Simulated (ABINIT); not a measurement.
A calculation with ABINIT 10.8.3 (patched build) of HoS (ASE script, Cartesian positions):

run.py

```python
import json, os
import numpy as np
from ase.units import GPa
from ase.calculators.abinit import Abinit, AbinitProfile
from ase.io import read

atoms = read('HoS.xyz')
atoms.set_initial_magnetic_moments([4.0, 0.0])

profile = AbinitProfile(command='abinit', pp_paths=[os.path.abspath('pseudos')])
params = dict(
    pps='pawxml', xc='PBE',
    ecut=544.2277,
    pawecutdg=1088.4554,
    kptopt=1,
    ngkpt=[8, 8, 8],
    nshiftk=1,
    shiftk=[0.0, 0.0, 0.0],
    ixc=11,
    nband=22,
    occopt=3,
    tsmear=0.05,
    nstep=100,
    tolvrs=1e-09,
    prtwf=0,
    prtden=0,
)

atoms.calc = Abinit(profile=profile, directory='run', **params)
energy = atoms.get_potential_energy()
forces = atoms.get_forces()
stress = atoms.get_stress()
print(f'energy {energy:.6f} eV')
print('forces (eV/A)')
print(np.round(forces, 5))
print('stress (GPa, Voigt, tension positive)', np.round(stress / GPa, 4))
json.dump(dict(energy=energy, forces=forces.tolist(), stress=stress.tolist(), cell=atoms.cell.tolist(), frac=atoms.get_scaled_positions(wrap=False).tolist()), open('results.json', 'w'))
```

File HoS.xyz:

```xyz
2
Lattice="0.0000000000 2.7325000000 2.7325000000 2.7325000000 0.0000000000 2.7325000000 2.7325000000 2.7325000000 0.0000000000" Properties=species:S:1:pos:R:3 pbc="T T T"
Ho     0.0000000000      0.0000000000      0.0000000000
S      2.7325000000      2.7325000000      2.7325000000
```

Potentials or basis: JTH PAW PBE v2.0.

The run is started by

```console
$ python run.py
```

Question: Write the same calculation in another form: native input, structure from a POSCAR.

Answer: As run:

Contents of run.abi:

```
# Pseudopotentials
pp_dirpath "./"
pseudos "Ho.GGA_PBE-JTH.xml, S.GGA_PBE-JTH.xml"

# Structure
structure "poscar:POSCAR"
natom 2

# Plane-wave basis
ecut 20.0
pawecutdg 40.0

# k points
kptopt 1
ngkpt 8 8 8
nshiftk 1
shiftk 0.0 0.0 0.0

# Exchange and correlation
ixc 11

# Bands and occupations
nband 22
occopt 3
tsmear 0.05 eV

# Spin
nsppol 2
spinat
     0.0000000000     0.0000000000     4.0000000000
     0.0000000000     0.0000000000     0.0000000000

# SCF cycle
nstep 100
tolvrs 1.0e-9

# Output
iomode 3
prtwf 0
prtden 0
prteig 0
prtebands 0
enunit 1
```

Contents of POSCAR:

```
HoS
1.0
    0.0000000000      2.7325000000      2.7325000000
    2.7325000000      0.0000000000      2.7325000000
    2.7325000000      2.7325000000      0.0000000000
Ho S
1 1
Direct
    0.0000000000      0.0000000000      0.0000000000  Ho
    0.5000000000      0.5000000000      0.5000000000  S
```

Potentials or basis: JTH PAW PBE v2.0.

Run with:

```sh
$ abinit run.abi > log 2>&1
```

Both were run:

|  | ASE script, Cartesian positions | native input, structure from a POSCAR |
| --- | --- | --- |
| Pressure | 6.8 GPa | 6.8 GPa |
| Band gap on the k mesh | none (metal or under the smearing width) | none (metal or under the smearing width) |
| Net moment | 3.39 μB per cell | 3.39 μB per cell |
| Site moments | Ho +3.49; S -0.01 μB | Ho +3.49; S -0.01 μB |
| Valence electrons inside the program's atomic spheres | Ho 18.76; S 3.67 | Ho 18.76; S 3.67 |

Keys that steer only the numerical path or the files written may differ.

Caveat: the magnetic or orbital state may not be the lowest; spin-orbit coupling is left out, which moves the levels of the heavy elements; without U or exact exchange the f levels are misplaced, which can close gaps and shift moments and volumes.

Cost: of two timed runs behind this (PBE single point; inputs of 2 atoms), the shorter took 3 min of wall time and the longer 3.3 min, on one thread of Arm Neoverse V2. The hosts were shared with other jobs, which can slow a run.
